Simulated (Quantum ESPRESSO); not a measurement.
## ReSe2 in Quantum ESPRESSO: convergence with density cutoff

Input of the first run (density cutoff 144 Ry); the others differ in this setting and in those tied to it:

File pw.in:

```
&CONTROL
  calculation = 'scf'
  prefix = 'pwscf'
  outdir = './tmp'
  pseudo_dir = './pseudo'
  tprnfor = .true.
  tstress = .true.
  disk_io = 'nowf'
/
&SYSTEM
  ibrav = 0
  nat = 12
  ntyp = 2
  ecutwfc = 36
  ecutrho = 144
  nbnd = 69
  occupations = 'smearing'
  smearing = 'mv'
  degauss = 0.00734986
/
&ELECTRONS
  conv_thr = 2.4d-09
  electron_maxstep = 120
  mixing_beta = 0.5
/
ATOMIC_SPECIES
Re   186.2070 Re.GGA_PBE-JTH.UPF
Se    78.9710 Se.GGA_PBE-JTH.UPF
CELL_PARAMETERS angstrom
   6.6065000000    0.0000000000    0.0000000000
  -3.2505440691    5.8810702610    0.0000000000
  -1.7331874072   -1.2020717223    6.3879812794
ATOMIC_POSITIONS crystal
Re     0.2526000000    0.6973000000    0.5057000000
Re     0.7474000000    0.3027000000    0.4943000000
Re     0.6962000000    0.6980000000    0.5063000000
Re     0.3038000000    0.3020000000    0.4937000000
Se     0.0107000000    0.8779000000    0.2911000000
Se     0.9893000000    0.1221000000    0.7089000000
Se     0.0170000000    0.6380000000    0.7780000000
Se     0.9830000000    0.3620000000    0.2220000000
Se     0.5125000000    0.6400000000    0.7772000000
Se     0.4875000000    0.3600000000    0.2228000000
Se     0.5107000000    0.8779000000    0.2911000000
Se     0.4893000000    0.1221000000    0.7089000000
K_POINTS automatic
2 2 2 0 0 0
```

Potentials or basis: JTH 2.0 PBE.

The run is started by

```bash
$ OMP_NUM_THREADS=1 pw.x -in pw.in > pw.out
```

Hardware: 1 thread of Intel(R) Xeon(R) Processor @ 2.70GHz (shared host).

Task: The values tried are 144 Ry, 180 Ry, 216 Ry, 252 Ry, 288 Ry, 360 Ry, 432 Ry, 576 Ry, loosest first. From which on does the energy stay within 1 meV/atom of the tightest run that finished?

Result: From 216 Ry on.

```tsv
density cutoff	energy less the tightest run, at zero smearing (meV/atom)	pressure (GPa)	largest force (eV/Å)	SCF cycles	CPU time (s)	peak memory (GiB)
144 Ry	-5.21	7.62	3.081	12	150	0.3
180 Ry	-1.80	7.02	3.095	12	130	0.35
216 Ry	-0.86	7.29	3.095	12	130	0.42
252 Ry	-0.43	7.09	3.095	12	160	0.51
288 Ry	-0.61	7.21	3.096	12	160	0.6
360 Ry	-0.34	7.14	3.095	12	170	0.75
432 Ry	0.02	7.13	3.096	12	160	0.96
576 Ry	0.00	7.14	3.096	12	180	1.4
```

Against the tightest run, the pressure stays within 0.1 GPa from 252 Ry on; the largest force stays within 0.005 eV/Å from 180 Ry on. The tightest run that finished is the yardstick and may itself not be fully converged.

Caveat, for the tightest run too: the k mesh is coarse (spacing up to 0.57 Å⁻¹), so the values aren't converged; the cutoff is low for these files, which shifts pressure and relaxed volume; this smearing can shift energies of a crystal with a gap; forces of over 1 eV/Å show positions far from the minimum, so gaps and moduli don't describe the material at rest.

Quantum ESPRESSO was version 7.5.
